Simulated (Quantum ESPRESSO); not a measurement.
Here is a Quantum ESPRESSO 7.5 calculation.

The input pw.in:

```
&CONTROL
  calculation = 'scf'
  prefix = 'pwscf'
  outdir = './tmp'
  pseudo_dir = './pseudo'
  tprnfor = .true.
  tstress = .true.
  disk_io = 'nowf'
/
&SYSTEM
  ibrav = 0
  nat = 3
  ntyp = 2
  ecutwfc = 45
  ecutrho = 360
  nbnd = 13
  occupations = 'smearing'
  smearing = 'fd'
  degauss = 0.00367493
/
&ELECTRONS
  conv_thr = 6d-10
  electron_maxstep = 120
  mixing_beta = 0.5
/
ATOMIC_SPECIES
Zr    91.2240 zr_pbesol_v1.uspp.F.UPF
H      1.0080 h_pbesol_v1.4.uspp.F.UPF
CELL_PARAMETERS angstrom
   0.0000000000    2.4092250000    2.4092250000
   2.4092250000    0.0000000000    2.4092250000
   2.4092250000    2.4092250000    0.0000000000
ATOMIC_POSITIONS crystal
Zr     0.0090770000   -0.0109420000   -0.0061940000
H      0.2495050000    0.2550630000    0.2503180000
H      0.7577470000    0.7495650000    0.7326900000
K_POINTS automatic
10 10 10 0 0 0
```

Potentials or basis: GBRV 1.5 PBEsol.

The run is started by

```sh
$ OMP_NUM_THREADS=1 mpirun -n 2 pw.x -nk 2 -in pw.in > pw.out
```

Q: What does it give for the pressure?

A: -4.6 GPa.

Q: What does it give for the largest force?

A: 0.297 eV/Å.

Q: Predict the band gap on the k mesh.

A: None (metal or under the smearing width).

Stress tensor (GPa, compression positive):
```
-4.60  0.10 -0.37
 0.10 -4.60 -1.21
-0.37 -1.21 -4.60
```

The PBEsol single point behind this (3 atoms in its input) took 40 s on 2 MPI ranks of Arm Neoverse V2. The host was shared with other jobs, which can slow a run.
